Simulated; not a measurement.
**FeBiO3 — electric field gradients**

The cell is a diffraction structure from the COD, ions relaxed with PBE at fixed cell.

Space group Cc (No. 9); a = 9.6598, b = 5.5769, c = 5.6289 Å, β = 124.88°.

| site | Wyckoff | site symmetry | x | y | z |
| --- | --- | --- | --- | --- | --- |
| Fe | 4a | 1 | 0.0601 | 0.2499 | 0.2084 |
| Bi | 4a | 1 | 0.3348 | 0.7500 | 0.5327 |
| O5 | 4a | 1 | 0.0719 | 0.9513 | 0.3978 |
| O6 | 4a | 1 | 0.9992 | 0.4761 | 0.3977 |
| O8 | 4a | 1 | 0.2981 | 0.3225 | 0.3980 |

One atom of each set is listed; the run and its k-mesh use a cell of 10 atoms with edges of 5.58, 5.58, 5.63 Å.

Computed with an electronic-structure code: DFT, PBEsol, plane waves and PAW, scalar-relativistic, collinear spin, 420 eV cutoff, Γ-centred 7×8×7 k-points, Fermi–Dirac smearing 0.02 eV. Start moments as typed (μB): 5 on each Fe, none on the rest. The program fits them to the shells of the files, so those used differ somewhat.

V_zz is the principal component of the electric field gradient with the largest magnitude, η = (V_xx − V_yy)/V_zz and C_Q = eQV_zz/h.

²⁰⁹Bi: I = 9/2, Q = -516.0 mb; ¹⁷O: I = 5/2, Q = -25.58 mb. Q values from Pyykkö, Mol. Phys. 116, 1328 (2018).

| site | atoms | first shell | V_xx, V_yy, V_zz (10²¹ V/m²) | η | C_Q (MHz) |
| --- | --- | --- | --- | --- | --- |
| Fe | 2 | 6 O at 1.94–2.14 Å | -1.26, -1.28, 2.54 | 0.01 | – |
| Bi | 2 | 6 O at 2.31–2.47 Å | 8.38, 8.47, -16.85 | 0.01 | 210 |
| O5 | 2 | 2 Fe at 1.95–2.14 Å, 2 Bi at 2.31–2.47 Å; also 1 Bi at 3.25 Å | 0.89, 1.99, -2.89 | 0.38 | 1.78 |
| O6 | 2 | 2 Fe at 1.95–2.14 Å, 2 Bi at 2.31–2.46 Å; also 1 Bi at 3.26 Å | 0.90, 1.98, -2.89 | 0.37 | 1.79 |
| O8 | 2 | 2 Fe at 1.94–2.14 Å, 2 Bi at 2.31–2.46 Å; also 1 Bi at 3.25 Å | 0.89, 1.99, -2.87 | 0.38 | 1.78 |

Fe has no stable isotope with a ground-state quadrupole moment in the table, so no C_Q is given.

The moments were started parallel, and the run ended with some of them reversed. The program didn't check the stability of this electronic state in full, so a lower one may lie near. Spin–orbit coupling is left out, which by the program's warning shifts gradients at and beside heavy atoms such as Bi by some per cent, and by up to a factor of two. The magnetic order is the one that the run reached from its start moments, not necessarily the measured one.

Time and hardware: the run behind this (10 atoms in its input) took 88 s of wall time on 4 threads of AMD EPYC 9R45 (Zen 5), with a peak memory of 3.1 GiB. The command was `dft run input.yaml --threads 4 --pin off --max-ram 8192MiB --backend cpu --events-out ev --progress --plain --runs-dir out`. The host was shared with other jobs. The program was a development build.
